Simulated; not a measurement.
The cell is COD entry 8103685, as deposited and not checked against the literature; nothing was relaxed.

Input and log of a run on MgCl$_{2}$: DFT, PBE, all-electron LAPW, scalar-relativistic.

```yaml
crystal:
  lattice:
    - [3.6410006516, 0.0, 0.0]
    - [-1.8205003258, 3.1531990595, 0.0]
    - [0.0, 0.0, 5.927]
  atoms:
    - { symbol: Mg, position: [0.0, 0.0, 0.0] }
    - { symbol: Cl, position: [0.3333333333, 0.6666666667, 0.23] }
    - { symbol: Cl, position: [0.6666666667, 0.3333333333, 0.77] }
kpoints:
  mp_grid: { grid: [8, 8, 4] }
  band_path:
    path:
      - [0.0, 0.0, 0.0]
      - [0.5, 0.0, 0.0]
      - [0.3333333333, 0.3333333333, 0.0]
      - [0.0, 0.0, 0.0]
      - [0.0, 0.0, 0.5]
      - [0.5, 0.0, 0.5]
      - [0.3333333333, 0.3333333333, 0.5]
      - [0.0, 0.0, 0.5]
      - [0.5, 0.0, 0.5]
    npoints: 8
scf:
  occupations: { method: fermi_dirac, width: 0.03 }
hamiltonian:
  xc: pbe
  pseudopotentials: { kind: all_electron, lapw: { basis_error: 0.0005 } }
output:
  forces: true
  stress: true
  eigenvalues: true
  fatbands: true
  populations: true
  dos: { projected: true, de: 0.2, e_range: [-14, 8] }
```

Output:

```
Mg: projections on atomic orbitals take those of the free atom 1s2 2s2 2p6 3s2, of charge +0.00 (hamiltonian.pseudopotentials.projection_atoms)
Cl: projections on atomic orbitals take those of the free atom 1s2 2s2 2p6 3s2 3p5, of charge +0.00 (hamiltonian.pseudopotentials.projection_atoms)
LAPW: plane waves up to 7.722 Å⁻¹, error target 5.0e-4 eV per atom; small_component_spin mean_spin; Mg in spheres of 1.259 Å, 10 of its electrons in bands, Dirac shells []; Cl in spheres of 1.247 Å, 15 of its electrons in bands, Dirac shells []
Engine: dft
Pseudopotentials: kind: all_electron
Pseudopotential: Mg, LAPW, valence charge 10, Koelling and Harmon's equation, gaussian nucleus
Pseudopotential: Cl, LAPW, valence charge 15, Koelling and Harmon's equation, gaussian nucleus
Functional definition: PBE
  parameter kappa = 0.804
  parameter beta = 0.06672455060314922
  exchange = pbe_x(kappa = kappa, mu = beta*pi^2/3)
  correlation = pbe_c(beta = beta)
Crystal: 3 atoms, lattice volume = 68.047 Å³
Basis set: ecut = 227.17048272401067 eV, 549 PW (Γ), exchange–correlation at level 2
Bands: 24, of which v1, the nominal top of the filled ones, is band 20 counted from 1 (19 counted from 0)
Symmetry: 12 space group operations
Space group: P-3m1 (ITA 164), of the structure as read, at distance tolerance 4.1e-5 Å
k-points: 35 of 256
Non-local potential: Mg, projectors of the file, none
Non-local potential: Cl, projectors of the file, none
Initial density: superposition of atomic densities (chi_scale 0.1, normalization cell, long waves kept (reshape's long-wave potential 0.27 eV rms))
Initial wavefunctions: plane waves of lowest kinetic energy (no species holds an atomic orbital)
Functional: x = pbe(κ = 0.804, μ = 0.2195149727645171), c = pbe(β = 0.06672455060314922)
iter 1 solved again at ethr=2.01e-3 eV; its pass at ethr=1.00e-1 eV (dr2=8.04e-1 eV) is discarded
SCF iter   1: F=—  HF=-30573.355260 eV  |F-HF|=—  |Δ(HF+E_count)|=         —  Δρ=2.78e-2  dr2=8.02e-1  ethr=2.01e-3  ⟨swp⟩=2.0  Hψ=5856  notcnv=0
preconditioner: auto → Resta (q_TF=auto, 2.497 Å⁻¹)  ε∞=2.8  [insulator: Δε(μ)=6.008 eV  Ē_g=13.448 eV  σ=0.030 eV  W_gap=1.00  n_scr=22 (ndim 8)  ℏωp=18.0 eV  f_vac=0.156  D(μ)=0.00/eV (n_scr^D=0)  ε∞_Penn≈2.8]
SCF iter   2: F=—  HF=-30573.036612 eV  |F-HF|=—  |Δ(HF+E_count)|=   3.19e-1  Δρ=1.29e-2  dr2=1.67e-1  ethr=2.01e-3  ⟨swp⟩=2.1  Hψ=2559  notcnv=0
SCF iter   3: F=—  HF=-30573.027983 eV  |F-HF|=—  |Δ(HF+E_count)|=   8.63e-3  Δρ=5.46e-3  dr2=3.17e-2  ethr=4.19e-4  ⟨swp⟩=2.0  Hψ=2556  notcnv=0
iter 4 solved again at ethr=9.55e-7 eV; its pass at ethr=7.92e-5 eV (dr2=3.82e-4 eV) is discarded
SCF iter   4: F=—  HF=-30573.034817 eV  |F-HF|=—  |Δ(HF+E_count)|=         —  Δρ=6.59e-4  dr2=3.90e-4  ethr=9.55e-7  ⟨swp⟩=2.0  Hψ=4297  notcnv=0
the basis was enlarged: its passes take 227.7 KiB over the memory plan, 1 of 1 planned eigensolver slots
SCF iter   5: F=—  HF=-30573.035193 eV  |F-HF|=—  |Δ(HF+E_count)|=   3.76e-4  Δρ=2.02e-4  dr2=3.41e-5  ethr=9.55e-7  ⟨swp⟩=3.0  Hψ=2697  notcnv=0
SCF iter   6: F=—  HF=-30573.035202 eV  |F-HF|=—  |Δ(HF+E_count)|=   9.15e-6  Δρ=5.31e-5  dr2=2.55e-6  ethr=8.53e-8  ⟨swp⟩=3.0  Hψ=2626  notcnv=0
SCF iter   7: F=—  HF=-30573.035209 eV  |F-HF|=—  |Δ(HF+E_count)|=   6.82e-6  Δρ=1.55e-5  dr2=2.55e-7  ethr=6.38e-9  ⟨swp⟩=3.0  Hψ=2606  notcnv=0
SCF iter   8: F=-30573.035210 eV  HF=-30573.035210 eV  |F-HF|=1.63e-8  |Δ(HF+E_count)|=   8.75e-7  Δρ=2.37e-6  dr2=6.40e-9  ethr=6.37e-10  ⟨swp⟩=3.0  Hψ=2659  notcnv=0
SCF 1 converged in 8 iterations: F = -30573.035210 eV  dr2 = 6.40e-9
NSCF: frozen V_eff on 65 k-points
SCF converged after 8 iterations
Free energy (F): -30573.035210 eV
Harris-Foulkes:  -30573.035210 eV  (|F-HF|=1.63e-8)
Internal energy: -30573.035210 eV  (E = F + TS)
E sigma→0 (E₀):  -30573.035210 eV
Fermi energy:    5.110453 eV
--- Per-component energies (eV) ---
  E_band       = -3536.665605
  E_kinetic    = 30711.635382
  E_xc         = -1984.502987
  E_electrostatic = -59300.167604  (all electrons and nuclei)
  E_smearing   = -0.000000  (= −TS)
  E_closure    = 0.000000  (closes the sum)
  E_atoms      = -30562.342525  (free atoms, spherical and without spin; not in F)
  Σ components = -30573.035210   (vs F -30573.035210, Δ=0.00e0)
  Basis errors (estimates in eV, not in F): energy 2.4e-4 per atom: plane waves 2.1e-4 (1.2e-4 summed), levels above the bands 1.6e-107, relativity 4.3e-8, radial functions 2.4e-5, core shells 4.9e-10; eigenvalues (radial functions only) 3.5e-6; not estimated: angular momenta, meshes, grids; target (lapw.basis_error) 5.0e-4; muffin-tin radii Mg 1.259 Å, Cl 1.247 Å
--- Forces (eV/Å), atoms counted from 1 ---
  atom   1  Mg     0.00000000    -0.00000000     0.00000000
  atom   2  Cl     0.00000000    -0.00000000     0.07191522
  atom   3  Cl    -0.00000000     0.00000000    -0.07191522
  max |Σ_I F_I| component: 2.31e-18 eV/Å
--- Stress (GPa, compression-positive) ---
        1.391648       0.000000       0.000000
       -0.000000       1.391648       0.000000
        0.000000      -0.000000       1.705868
  P = ⅓ Tr σ = 1.4964 GPa (14.964 kbar)
--- Band table (eV; the first three rows and the last of 35) ---
  k-point 0: bands = ["-241.6133", "-241.6133", "-180.5274", "-180.5274", "-180.5274", "-180.5274", "-180.5090", "-180.5090", "-71.2285", "-37.9877", "-37.9806", "-37.9806", "-11.4959", "-10.6730", "-0.8038", "1.6089", "1.6089", "2.0503", "2.0503", "2.3199", "7.8590", "9.3705", "12.4866", "12.4866"]
  k-point 1: bands = ["-241.6133", "-241.6133", "-180.5274", "-180.5274", "-180.5274", "-180.5274", "-180.5090", "-180.5090", "-71.2285", "-37.9877", "-37.9806", "-37.9806", "-11.4451", "-10.7406", "-0.5277", "1.6348", "1.6348", "1.8496", "2.0227", "2.0227", "8.3440", "9.4063", "12.4046", "12.4046"]
  k-point 2: bands = ["-241.6133", "-241.6133", "-180.5274", "-180.5274", "-180.5274", "-180.5274", "-180.5090", "-180.5090", "-71.2285", "-37.9877", "-37.9806", "-37.9806", "-11.3830", "-10.8194", "-0.1184", "1.2721", "1.6650", "1.6650", "1.9908", "1.9908", "8.9256", "9.3721", "12.3417", "12.3417"]
  k-point 34: bands = ["-241.6133", "-241.6133", "-180.5274", "-180.5274", "-180.5274", "-180.5274", "-180.5090", "-180.5090", "-71.2282", "-37.9866", "-37.9856", "-37.9840", "-10.6402", "-10.5764", "-0.7331", "-0.3897", "-0.0401", "0.5897", "1.7554", "1.8365", "10.1459", "11.0656", "11.3169", "12.6534"]
--- Löwdin populations: 3 sites ---
  site symbol       q [e]
     0     Mg     10.5218
     1     Cl     17.6530
     2     Cl     17.6530
  spilling = 0.003745 (of n_electrons = 46.000000)
```

Run time: the run behind this (3 atoms in its input) took 11 s of wall time on one thread (processor not recorded). The program was a development build.
